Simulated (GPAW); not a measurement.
Runs of GPAW 26.7.0 on AlRu. It takes space group Pm-3m (No. 221, cubic). Conventional cell: a = 2.992 Å, b = 2.992 Å, c = 2.992 Å, α = 90.00°, β = 90.00°, γ = 90.00°. Ru (site symmetry m-3m) is surrounded by 8 Al at 2.59 Å. Al (site symmetry m-3m) is surrounded by 8 Ru at 2.59 Å. 

```csv
task,level,potentials or basis,spin,cell,k mesh,optimizer,fmax,max steps,convergence,band path,gap on the mesh (eV),pressure (GPa),relaxed volume (Å³/atom)
relaxation of cell and atoms,revPBE,"the program's PAW data sets (release 1.2.1) made for this functional, pw",off,relaxed,9 × 9 × 9,BFGS,0.02 eV/Å,60,density=1e-05 forces=0.0001,-,none,0.1,13.77
relaxation of cell and atoms,LDA,"the program's PAW data sets (release 1.2.1) made for this functional, pw",off,relaxed,9 × 9 × 9,FIRE,0.02 eV/Å,60,density=1e-05 forces=0.0001,-,none,0.2,12.91
band structure,PBEsol,"PAW data sets generated in the run's folder for this functional, pw",off,as given,9 × 9 × 9,-,-,-,-,"GXMGRX,MR",-,-2.6,-
relaxation of cell and atoms,RPBE,"the program's PAW data sets (release 1.2.1) made for this functional, pw",off,relaxed,9 × 9 × 9,LBFGS,0.02 eV/Å,100,density=1e-05 forces=0.0001,-,none,0.2,13.83
band structure,BLYP,"PAW data sets generated in the run's folder for this functional, pw",off,as given,9 × 9 × 9,-,-,-,-,"GXMGRX,MR",-,9.3,-
band structure,LDA,"the program's PAW data sets (release 1.2.1) made for this functional, pw",off,as given,9 × 9 × 9,-,-,-,-,"GXMGRX,MR",-,-7.6,-
band structure,PBEsol,"PAW data sets generated in the run's folder for this functional, pw","SOC, no magnetisation",as given,7 × 7 × 7,-,-,-,-,"GXMGRX,MR",-,(a),-
relaxation of cell and atoms,PBEsol,"PAW data sets generated in the run's folder for this functional, pw",off,relaxed,9 × 9 × 9,BFGS,0.02 eV/Å,100,density=1e-05 forces=0.0001,-,none,0.0,(b)
band structure,RPBE,"the program's PAW data sets (release 1.2.1) made for this functional, pw",off,as given,9 × 9 × 9,-,-,-,-,"GXMGRX,MR",-,6.9,-
relaxation of cell and atoms,BLYP,"PAW data sets generated in the run's folder for this functional, pw",off,relaxed,9 × 9 × 9,BFGS,0.02 eV/Å,60,density=1e-05 forces=0.0001,-,none,0.0,14.02
band structure,revPBE,"the program's PAW data sets (release 1.2.1) made for this functional, pw",off,as given,9 × 9 × 9,-,-,-,-,"GXMGRX,MR",-,6.0,-
```

Alike in all rows: cutoff (eV) 600; smearing fermi-dirac 0.05 eV.

Fill in the values left out.

(a) -2.5; (b) 13.22.

Caveats: the real-space grid changes only in steps as the cell moves (some runs); spin-orbit coupling was added after a scalar SCF, so levels and gaps hold it while energy, forces, pressure and moments don't (some runs); this program's spin-orbit splittings come out too wide for heavy elements (some runs).

A k mesh can miss the band edges, and rows without SOC leave out spin-orbit coupling on Ru.

A gap of «none» marks a metal or a gap under the smearing width.

Runs at the PBE level aren't shown here.

Time and hardware: 11 timed runs behind this (inputs of 2 atoms) took 27 s to 1.7 min of wall time each (median 41 s), on one thread of Arm Neoverse V1. Among them: RPBE band structure, 28 s; PBEsol band structure (2 runs), 27 to 41 s each; BLYP band structure, 39 s; RPBE cell relaxation, 41 s; PBEsol cell relaxation, 44 s; LDA cell relaxation, 1.7 min. The times give a sense of scale, and aren't a controlled comparison. The hosts were shared with other jobs.
